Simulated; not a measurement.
## Fixed-spin-moment curve of FeSb

FeSb is taken as a measured crystal structure (space group P6_3/mmc), 4 atoms in the cell. Source: COD entry 9008894; the sample's temperature and pressure aren't taken into account, and it need not be the stable phase.

```yaml
crystal:
  lattice:
    - [4.06000, 0.00000, 0.00000]
    - [-2.03000, 3.51606, 0.00000]
    - [0.00000, 0.00000, 5.13000]
  atoms:
    - { symbol: Fe, position: [0.00000, 0.00000, 0.00000] }
    - { symbol: Fe, position: [0.00000, 0.00000, 0.50000] }
    - { symbol: Sb, position: [0.33333, 0.66667, 0.25000] }
    - { symbol: Sb, position: [0.66667, 0.33333, 0.75000] }
```

Numbers behind element symbols give the atom's place in this list.

Level of theory: DFT, PBE, PAW, plane waves, scalar-relativistic in a development build ahead of 0.2.0.

```
Plane-wave cutoff : 420 eV
k-point mesh      : 9×9×6 (Γ-centred)
Occupations       : Fermi–Dirac smearing, 0.1 eV
Valence electrons : 62
```

Moments by site are taken inside atomic spheres; the rest lies between them.

The total moment of the cell is held fixed (separate Fermi levels for the two spins), shared at the start among the Fe atoms with one sign; no search for lower states follows. Energies are free energies per cell above the lowest run, the runs with a free moment included. A row is the solution that its start led to, not a proven minimum at that M. The run at M = 0 starts without moments and gives the spin-unpolarised solution; a state with cancelling moments wasn't tried, and may lie lower. The program warns that the SCF threshold is loose for stress, so pressures can be off by 0.1 GPa or more.

The run at M = 2.61 μB took 39 s on 2 threads of x86-64 server CPU, with other jobs on the host, peak memory 0.51 GiB.

```csv
fixed M (μB/cell),F − F(lowest) (meV/cell),moments of Fe1 Fe2 (μB),pressure (GPa)
0.00,325,0.00 0.00,-7.5
0.65,270,0.42 0.42,-7.2
1.31,160,0.79 0.79,-6.7
1.96,65,1.13 1.13,-5.9
2.61,10,1.44 1.44,-4.6
3.27,3,1.74 1.74,-2.8
3.92,52,2.02 2.02,-0.4
4.58,170,2.28 2.28,2.4
5.23,363,2.51 2.51,5.2
```

The lowest fixed-moment run is the one at M = 3.27 μB (3 meV). With the constraint released: “parallel moments, free total moment [Fe1 4.00, Fe2 4.00 μB]” ends at 3.03 μB, 0 meV; “parallel moments scaled by 0.1, free total moment [Fe1 0.40, Fe2 0.40 μB]” ends at 3.03 μB, 0 meV. No free run was started from opposed moments.
